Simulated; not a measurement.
The system is CSO.

```
S O C
1.0
     3.29399    1.90179    2.02352
    -3.29399    1.90179    2.02352
     0.00000   -3.80357    2.02352
S O C
1 1 1
Direct
  0.54100 0.54100 0.54100
  0.99149 0.99149 0.99149
  0.79770 0.79770 0.79770
```

The cell comes from a database or a generator and needn't be the stable form of this composition.

* Program: an electronic-structure code
* Task: relaxation of cell and atoms
* Functional: PBEsol
* Dispersion: D3(BJ)-ATM
* Potentials or basis: built-in PAW
* Cutoff: 420 eV (not typed: the program's choice for these potentials)
* k mesh: 7 × 7 × 7
* Occupations: fermi-dirac, width 0.05 eV
* Spin: no spin polarisation

At the start: volume 25.35 Å³/atom.

How do energy, volume and symmetry change on relaxing?

It ends after 14 steps and the volume is 20.38 Å³/atom (-19.6 %); space group R3m (No. 160, to 0.05 Å).

Step by step:
```csv
step,energy change (eV),largest force (eV/Å),volume (Å³)
1,0.0000,1.0550,76.06
2,-0.0185,0.3006,72.96
3,-0.0366,0.3957,67.37
4,-0.0408,0.1741,66.05
5,-0.0434,0.0451,65.15
6,-0.0439,0.0019,64.91
7,-0.0348,0.0039,64.91
8,-0.0445,0.1232,60.44
9,-0.0425,0.0248,62.10
10,-0.0426,0.0103,62.02
11,-0.0426,0.0004,62.01
12,-0.0380,0.0010,62.01
13,-0.0400,0.0067,61.15
14,-0.0384,0.0068,61.15
```

Final structure:
```
S O C
1.0
     3.02262    1.74511    1.93228
    -3.02262    1.74511    1.93228
     0.00000   -3.49023    1.93228
S O C
1 1 1
Direct
  0.53004 0.53004 0.53004
  0.00068 0.00068 0.00068
  0.79948 0.79948 0.79948
```

Caveat: the volume moved by over 15 %; the plane-wave basis is chosen anew once the cell has moved, so the energies of steps on either side of that aren't comparable; the pressure holds a Pulay correction of +0.3 GPa for the finite cutoff; the PAW data sets come from PBE, with cores solved anew for the run's functional, which leaves a small shift of forces and pressure.

Time and hardware: the run behind this (3 atoms in its input) needed 29 s of wall time on 2 threads of Arm Neoverse V2, with a peak memory of 0.39 GiB. The command was `dft run input.yaml --threads 2 --pin off --max-ram 5632MiB --backend cpu --events-out ev --progress --plain --runs-dir out`. The host was shared, so the time is rough. The program was a development build.
